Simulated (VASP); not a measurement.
# GaSe (R3m) in VASP: single point with PBEsol

Aim: the single point of GaSe with PBEsol.

Everything below comes from runs of VASP 6.6.1. Logs are shortened: lines on timing, memory, paths and dates and some standing lists are left out, and cuts for length are marked.

**1. The crystal as given**

It takes space group R3m (No. 160, trigonal). Conventional cell: a = 3.774 Å, b = 3.774 Å, c = 26.114 Å, α = 90.00°, β = 90.00°, γ = 120.00°. Ga (site symmetry 3m) is surrounded by 1 Ga at 2.44 Å and 3 Se at 2.47 Å. Ga (site symmetry 3m) is surrounded by 1 Ga at 2.44 Å and 3 Se at 2.47 Å. Around Se (site symmetry 3m) lie 3 Ga at 2.47 Å. Se (site symmetry 3m) has 3 Ga at 2.47 Å as nearest neighbours.

Measurements of this composition are mostly on another form, of space group No. 187.

**2. Single point, PBEsol**

Input file INCAR:

```
SYSTEM = GaSe
ALGO = Normal
EDIFF = 1E-6
ENCUT = 520
GGA = PS
ISIF = 2
ISMEAR = 0
LASPH = .True.
LCHARG = .True.
LELF = .True.
LREAL = .False.
LVHAR = .True.
LWAVE = .False.
NBANDS = 27
NELM = 100
PREC = Accurate
SIGMA = 0.01
```

Input file KPOINTS:

```
k-points
0
Gamma
  6 6 6
  0 0 0
```

Input file POSCAR:

```
GaSe
1.0
    1.8870900000      1.0895120000      8.7046990000
   -1.8870900000      1.0895120000      8.7046990000
    0.0000000000     -2.1790240000      8.7046990000
Ga Se
2 2
Direct
    0.9531870000      0.9531870000      0.9531870000
    0.0464600000      0.0464600000      0.0464600000
    0.2423280000      0.2423280000      0.2423280000
    0.4240250000      0.4240250000      0.4240250000
```

Potentials or basis: VASP PAW PBE potentials, release 64 (Ga_d, Se).

Run with:

```
> cat potpaw_PBE.64/Ga_d/POTCAR potpaw_PBE.64/Se/POTCAR > POTCAR
> mpirun -np 1 vasp_std > vasp.out
```

OUTCAR:

```text
SYSTEM = GaSe
   EDIFF = 1E-6
   ENCUT = 520
   GGA = PS
   ISIF = 2
   ISMEAR = 0
   LASPH = .True.
   LREAL = .False.
   NELM = 100
   PREC = Accurate

 ion  position               nearest neighbor table
   1  0.953  0.953  0.953-   2 2.44   3 2.47   3 2.47   3 2.47
   2  0.046  0.046  0.046-   1 2.44   4 2.47   4 2.47   4 2.47
   3  0.242  0.242  0.242-   1 2.47   1 2.47   1 2.47
   4  0.424  0.424  0.424-   2 2.47   2 2.47   2 2.47

  LATTYP: Found a trigonal (rhomboedric) cell.
 ALAT       =     8.9732897951
 COS(alpha) =     0.9115471396

  Lattice vectors:

 A1 = (   1.8870900000,   1.0895120000,   8.7046990000)
 A2 = (  -1.8870900000,   1.0895120000,   8.7046990000)
 A3 = (   0.0000000000,  -2.1790240000,   8.7046990000)

Analysis of symmetry for initial positions (statically):
=====================================================================
 Subroutine PRICEL returns:
 Original cell was already a primitive cell.

 Routine SETGRP: Setting up the symmetry group for a
 trigonal (rhombohedral) supercell.

 Subroutine GETGRP returns: Found  6 space group operations
 (whereof  6 operations were pure point group operations)
 out of a pool of 12 trial point group operations.

The static configuration has the point symmetry C_3v.

Analysis of symmetry for dynamics (positions and initial velocities):
=====================================================================
 Subroutine PRICEL returns:
 Original cell was already a primitive cell.

 Routine SETGRP: Setting up the symmetry group for a
 trigonal (rhombohedral) supercell.

 Subroutine GETGRP returns: Found  6 space group operations
 (whereof  6 operations were pure point group operations)
 out of a pool of 12 trial point group operations.

The dynamic configuration has the point symmetry C_3v.

 Subroutine INISYM returns: Found  6 space group operations
 (whereof  6 operations are pure point group operations),
 and found     1 'primitive' translations

----------------------------------------------------------------------------------------

                                     Primitive cell

  volume of cell :     107.3815

  direct lattice vectors                    reciprocal lattice vectors
     1.887090000  1.089512000  8.704699000     0.264958216  0.152973686  0.038293493
    -1.887090000  1.089512000  8.704699000    -0.264958216  0.152973686  0.038293493
     0.000000000 -2.179024000  8.704699000     0.000000000 -0.305947372  0.038293493

  length of vectors
     8.973289795  8.973289795  8.973289824     0.308334553  0.308334553  0.308334536

  position of ions in fractional coordinates (direct lattice)
     0.953187000  0.953187000  0.953187000
     0.046460000  0.046460000  0.046460000
     0.242328000  0.242328000  0.242328000
     0.424025000  0.424025000  0.424025000

  ion indices of the primitive-cell ions
   primitive index   ion index
                 1           1
                 2           2
                 3           3
                 4           4

----------------------------------------------------------------------------------------

 KPOINTS: k-points

Automatic generation of k-mesh.
 Grid dimensions read from file:
 generate k-points for:    6    6    6

 Generating k-lattice:

  Cartesian coordinates                     Fractional coordinates (reciprocal lattice)
     0.044159703  0.025495614  0.006382249     0.166666667  0.000000000  0.000000000
    -0.044159703  0.025495614  0.006382249     0.000000000  0.166666667  0.000000000
     0.000000000 -0.050991229  0.006382249     0.000000000  0.000000000  0.166666667

  Length of vectors
     0.051389092  0.051389092  0.051389089

  Shift w.r.t. Gamma in fractional coordinates (k-lattice)
     0.000000000  0.000000000  0.000000000

 Subroutine IBZKPT returns following result:
 ===========================================

 Found     32 irreducible k-points:

 Following reciprocal coordinates:
            Coordinates               Weight
  0.000000  0.000000  0.000000      1.000000
  0.166667  0.000000 -0.000000      6.000000
  0.333333  0.000000  0.000000      6.000000
  0.500000 -0.000000  0.000000      3.000000
  0.166667  0.166667 -0.000000      6.000000
  0.333333  0.166667  0.000000     12.000000
[... 16 lines left out ...]
  0.500000  0.500000  0.166667      6.000000
 -0.333333  0.500000  0.166667     12.000000
 [... further k-points ...]
   k-points           NKPTS =     32   k-points in BZ     NKDIM =     32   number of bands    NBANDS=     27
   number of dos      NEDOS =    301   number of ions     NIONS =      4
   total plane-waves  NPLWV = 343000
   dimension x,y,z NGX =    70 NGY =   70 NGZ =   70
   dimension x,y,z NGXF=   140 NGYF=  140 NGZF=  140
   ions per type =               2   2
   NGX,Y,Z   is equivalent  to a cutoff of  12.97, 12.97, 12.97 a.u.
   NGXF,Y,Z  is equivalent  to a cutoff of  25.94, 25.94, 25.94 a.u.
 SYSTEM =  GaSe
   PREC   = accura    normal or accurate (medium, high low for compatibility)
   ISTART =      0    job   : 0-new  1-cont  2-samecut
   ICHARG =      2    charge: 1-file 2-atom 10-const
   ISPIN  =      1    spin polarized calculation?
   LNONCOLLINEAR =      F non collinear calculations
   LSORBIT =      F    spin-orbit coupling
   LASPH  =      T    aspherical Exc in radial PAW
   ENCUT  =  520.0 eV  38.22 Ry    6.18 a.u.  16.68 16.68 16.68*2*pi/ulx,y,z
   NELM   =    100;   NELMIN=  2; NELMDL= -5     # of ELM steps
   EDIFF  = 0.1E-05   stopping-criterion for ELM
   LREAL  =      F    real-space projection
   EDIFFG = 0.1E-04   stopping-criterion for IOM
   NSW    =      0    number of steps for IOM
   IBRION =     -1    ionic relax: 0-MD 1-quasi-New 2-CG
   NFREE  =      0    steps in history (QN), initial steepest desc. (CG)
   ISIF   =      2    stress and relaxation
   ISYM   =      2    0-nonsym 1-usesym 2-fastsym
   POTIM  = 0.5000    time-step for ionic-motion
   TEBEG  =    0.0;   TEEND  =   0.0 temperature during run
   PSTRESS=    0.0 pullay stress
   NELECT =      38.0000    total number of electrons
   NUPDOWN=      -1.0000    fix difference up-down
   EMIN   =  10.00;   EMAX   =-10.00  energy-range for DOS
   EFERMI =   0.00;   METHOD = LEGACY
   ISMEAR =     0;   SIGMA  =   0.01  broadening in eV -4-tet -1-fermi 0-gaus
   EFERMI_NEDOS =   21; number of points for ismear=-14 and -15
   IALGO  =     38    algorithm
   IMIX   =      4    mixing-type and parameters
     AMIX     =   0.40;   BMIX     =  1.00
     AMIX_MAG =   1.60;   BMIX_MAG =  1.00
  volume/ion in A,a.u.               =      26.85       181.16
  Fermi-wavevector in a.u.,A,eV,Ry     =   1.157958  2.188223 18.243600  1.340867
  Thomas-Fermi vector in A             =   2.294565
   LORBIT       =      0    0 simple, 1 ext, 2 COOP (PROOUT), +10 PAW based schemes
   GGA     = PS    functional components
   LHFCALC =     F    Hartree Fock is set to
   AEXX    =    0.0000 exact exchange contribution
   IVDW    =     0    specifies the selected vdW correction
   LEPSILON=     F    determine dielectric tensor
   LRPA    =     F    only Hartree local field effects (RPA)
 non-spin polarized calculation
 Gauss-broadening in eV      SIGMA  =   0.01
  energy-cutoff  :      520.00
  volume of cell :      107.38
 maximum number of plane-waves:      2908
 NGX is ok and might be reduce to    70
   NGX = 33   NGY = 33   NGZ = 33

 number of electron      38.0000005 magnetization

 Free energy of the ion-electron system (eV)
  ---------------------------------------------------
  ext. energy  EPLUGINS =         0.00000000
  ---------------------------------------------------
  free energy    TOTEN  =       -16.59998037 eV

  energy without entropy =      -16.59998037  energy(sigma->0) =      -16.59998037

 E-fermi :   2.2599     XC(G=0):  -8.8636

 val. band max:        2.1883422328   @ k =   0.5000   0.5000   0.5000
 cond. band min:       3.4335773690   @ k =   0.5000   0.5000   0.5000
 fundamental gap:      1.2452351362
 Fermi energy:         2.2599051280

 k-point     1 :       0.0000    0.0000    0.0000
  band No.  band energies     occupation
      1     -12.5763      2.00000
      2     -12.4466      2.00000
      3     -12.4466      2.00000
      4     -12.3845      2.00000
      5     -12.3845      2.00000
      6     -12.3823      2.00000
[... 19 lines left out ...]
     26       8.7515      0.00000
     27       9.0484      0.00000

 k-point     2 :       0.1667    0.0000   -0.0000
  band No.  band energies     occupation
      1     -12.5835      2.00000
      2     -12.5065      2.00000
      3     -12.4604      2.00000
      4     -12.4438      2.00000
      5     -12.3875      2.00000
      6     -12.3756      2.00000
[... 19 lines left out ...]
     26       8.6770      0.00000
     27       9.1416      0.00000

 k-point     3 :       0.3333    0.0000    0.0000
  band No.  band energies     occupation
      1     -12.6354      2.00000
      2     -12.5503      2.00000
      3     -12.5352      2.00000
      4     -12.4419      2.00000
      5     -12.3976      2.00000
      6     -12.3567      2.00000
[... 19 lines left out ...]
     26       9.5791      0.00000
     27      10.5902      0.00000

 k-point     4 :       0.5000   -0.0000    0.0000
  band No.  band energies     occupation
      1     -12.6646      2.00000
      2     -12.5826      2.00000
      3     -12.5347      2.00000
      4     -12.4423      2.00000
      5     -12.4027      2.00000
      6     -12.3458      2.00000
[... 19 lines left out ...]
     26       9.6637      0.00000
     27      10.2340      0.00000

 k-point     5 :       0.1667    0.1667   -0.0000
  band No.  band energies     occupation
      1     -12.5834      2.00000
      2     -12.5064      2.00000
      3     -12.4606      2.00000
      4     -12.4438      2.00000
      5     -12.3875      2.00000
      6     -12.3756      2.00000
[... 19 lines left out ...]
     26       8.7093      0.00000
     27       9.0906      0.00000

 k-point     6 :       0.3333    0.1667    0.0000
  band No.  band energies     occupation
      1     -12.6171      2.00000
      2     -12.5339      2.00000
      3     -12.5303      2.00000
      4     -12.4448      2.00000
      5     -12.3911      2.00000
      6     -12.3659      2.00000
[... 444 lines left out ...]
      1     -12.6566      2.00000
      2     -12.5793      2.00000
      3     -12.5350      2.00000
      4     -12.4491      2.00000
      5     -12.3943      2.00000
      6     -12.3552      2.00000
[... 19 lines left out ...]
     26       9.5870      0.00000
     27      10.2029      0.00000

 k-point    22 :      -0.1667    0.3333    0.1667
  band No.  band energies     occupation
      1     -12.6571      2.00000
      2     -12.5788      2.00000
      3     -12.5351      2.00000
      4     -12.4491      2.00000
      5     -12.3943      2.00000
      6     -12.3552      2.00000
[... 19 lines left out ...]
     26       9.6891      0.00000
     27      10.5459      0.00000

 k-point    23 :       0.5000    0.5000    0.1667
  band No.  band energies     occupation
      1     -12.6340      2.00000
      2     -12.5519      2.00000
      3     -12.5349      2.00000
      4     -12.4419      2.00000
      5     -12.3976      2.00000
      6     -12.3567      2.00000
[... 19 lines left out ...]
     26       9.7903      0.00000
     27      10.2063      0.00000

 k-point    24 :      -0.3333    0.5000    0.1667
  band No.  band energies     occupation
      1     -12.6564      2.00000
      2     -12.5796      2.00000
      3     -12.5350      2.00000
      4     -12.4491      2.00000
      5     -12.3943      2.00000
      6     -12.3552      2.00000
[... 19 lines left out ...]
     26       9.8462      0.00000
     27      10.1686      0.00000

 [... further k-points ...]

------------------------ aborting loop because EDIFF is reached ----------------------------------------

  FORCE on cell =-STRESS in cart. coord.  units (eV):
  Direction    XX          YY          ZZ          XY          YZ          ZX
  --------------------------------------------------------------------------------------
  -------------------------------------------------------------------------------------
  Total       -0.3977149     -0.3977149     -0.0468117      0.0000000      0.0000000     -0.0000000
  in kB       -5.9340717     -5.9340726     -0.6984495      0.0000000      0.0000000     -0.0000000
  external PRESSURE =      -4.1888646 kB  Pullay stress =       0.0000000 kB

 VOLUME and BASIS-vectors are now :
 -----------------------------------------------------------------------------
  energy-cutoff  :      520.00
  volume of cell :      107.38
      direct lattice vectors                 reciprocal lattice vectors
     1.887090000  1.089512000  8.704699000     0.264958216  0.152973686  0.038293493
    -1.887090000  1.089512000  8.704699000    -0.264958216  0.152973686  0.038293493
     0.000000000 -2.179024000  8.704699000     0.000000000 -0.305947372  0.038293493

 POSITION                                       TOTAL-FORCE (eV/Angst)
 -----------------------------------------------------------------------------------
      0.00000      0.00000     24.89162         0.000000      0.000000      0.071931
      0.00000      0.00000      1.21326         0.000000     -0.000000     -0.064173
      0.00000      0.00000      6.32818         0.000000     -0.000000     -0.069878
      0.00000      0.00000     11.07303         0.000000     -0.000000      0.062121
 -----------------------------------------------------------------------------------
    total drift:                                0.000000      0.000007     -0.000221

  FREE ENERGIE OF THE ION-ELECTRON SYSTEM (eV)
  ---------------------------------------------------
  free  energy   TOTEN  =       -16.5999803659 eV

  energy  without entropy=      -16.5999803659  energy(sigma->0) =      -16.59998037
```

It took 5.8 min on 1 thread of AMD EPYC 9R45 (Zen 5), shared host; peak memory 0.64 GiB.

What came out:

| Property | Result |
| --- | --- |
| Free energy | -16.6000 eV |
| Pressure | -0.4 GPa |
| Largest force | 0.072 eV/Å |
| Band gap on the k mesh | 1.25 eV, direct |

Forces in eV/Å, atoms in the order of the input:
```
Ga   0.000  0.000  0.072
Ga   0.000  0.000 -0.064
Se   0.000  0.000 -0.070
Se   0.000  0.000  0.062
```

Caveat: the PAW data sets were made with another functional, which shifts forces and pressure a little.
